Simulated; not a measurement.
Sr2H3I (P-3m1) from a database structure, relaxed with r2SCAN. The symmetry is P-3m1 (No. 164, trigonal); conventional cell a = 4.236 Å, c = 7.674 Å, 19.88 Å³ an atom. Around Sr lie 7 H at 2.46–2.80 Å and 3 I at 3.47 Å; around H lie 6 Sr at 2.80 Å; around H lie 4 Sr at 2.46–2.47 Å and 3 I at 3.67 Å; around I lie 6 Sr at 3.47 Å and 6 H at 3.67 Å.

```
Sr H I
1.0
     4.23635    0.00000    0.00000
    -2.11817    3.66879    0.00000
     0.00000    0.00000    7.67382
Sr H I
2 3 1
Direct
  0.66667 0.33333 0.67852
  0.33333 0.66667 0.32148
  0.00000 0.00000 0.50000
  0.66667 0.33333 0.35681
  0.33333 0.66667 0.64319
  0.00000 0.00000 0.00000
```

3 runs of the program on this cell differ in the functional (and in the settings that go with it). Levels are in eV from each run's valence top; v1 is the last filled band, c1 the first empty one.

Run A, mean stress -3.1 GPa (compression positive):
```
point     v5     v3     v1    c1    c2    c3
    Γ  -4.83  -2.48  -0.12  2.59  2.67  2.67
    M  -3.95  -3.01  -2.75  2.30  3.04  3.18
    K  -4.32  -2.80  -2.65  1.87  1.87  3.09
    A  -3.44  -2.49   0.00  2.34  2.44  2.44
```

Run B, mean stress -0.1 GPa (compression positive):
```
point     v5     v3     v1    c1    c2    c3
    Γ  -5.03  -2.50  -0.09  3.79  3.97  3.97
    M  -4.02  -3.10  -2.88  3.52  4.22  4.51
    K  -4.48  -2.95  -2.85  3.09  3.09  4.46
    A  -3.62  -2.52   0.00  3.59  3.68  3.68
```

Run C, mean stress -0.2 GPa (compression positive):
```
point     v5     v3     v1    c1    c2    c3
    Γ  -5.15  -2.57  -0.08  4.81  5.01  5.01
    M  -4.12  -3.18  -2.94  4.54  5.25  5.56
    K  -4.60  -3.02  -2.93  4.12  4.12  5.55
    A  -3.69  -2.58   0.00  4.64  4.70  4.70
```

**Question.** Match the runs to LDA, HSE06, r2SCAN0.

**Answer.** A is LDA, B is HSE06, C is r2SCAN0. In order of the gap: LDA 1.76, HSE06 2.99, r2SCAN0 4.04 eV.

Calculated for a static, non-magnetic cell.

Spin-orbit coupling is left out, which matters wherever the heavy atoms make up the band edges.

The stress of a hybrid is loosely converged in these runs.

The meshes of the hybrids are coarse, so their gaps aren't converged to the digits shown.

Cost: 6 timed runs behind this (inputs of 6 atoms) needed 3.3 to 66 s of wall time each (median 9.4 s), on 4 threads of Arm Neoverse V2. For example: LDA single point, 3.3 s; r2SCAN relaxation, 14 s; HSE06 single point, 42 s; r2SCAN0 single point, 66 s. Launch command: `dft run input.yaml --threads 4 --pin off --max-ram 5529MiB --backend cpu --events-out ev --progress --plain --runs-dir out`. The times give a sense of scale, and aren't a controlled comparison. The hosts were shared, and the program was a development build.
